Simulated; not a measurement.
A crystal relaxed with r2SCAN+rVV10 in a PAW code has space group R-3m:H (No. 166) and a = 4.054 Å, c = 35.004 Å.

```csv
atom,site,x,y,z
Ga,6c,0.3333,0.6667,0.9194
Xx,6c,0.3333,0.6667,0.9887
Te,6c,0.3333,0.6667,0.7832
```

The r2SCAN gap is direct at T: 0.50 eV. HSE06 gives a direct gap of 0.87 eV at T. Meshes: r2SCAN 8×8×8, HSE06 4×4×4.

Q: Which element is Xx?
A. Si
B. Ge
C. C
D. Pb

A: B. Xx is Ge: GaGeTe (R-3m) from a database structure. Around Ga lie 1 Ge at 2.42 Å and 3 Te at 2.66 Å; around Ge lie 1 Ga at 2.42 Å and 3 Ge at 2.47 Å; around Te lie 3 Ga at 2.66 Å.

Spin-unpolarised throughout; all numbers are computed.

Spin-orbit coupling is left out, which matters wherever the heavy atoms make up the band edges.

Timing: 7 timed runs behind this (inputs of 6 atoms) took 20 s to 7.6 min of wall time each (median 81 s), on 4 threads of AMD EPYC (Zen 3). The hosts were shared with other jobs. The program was a development build.
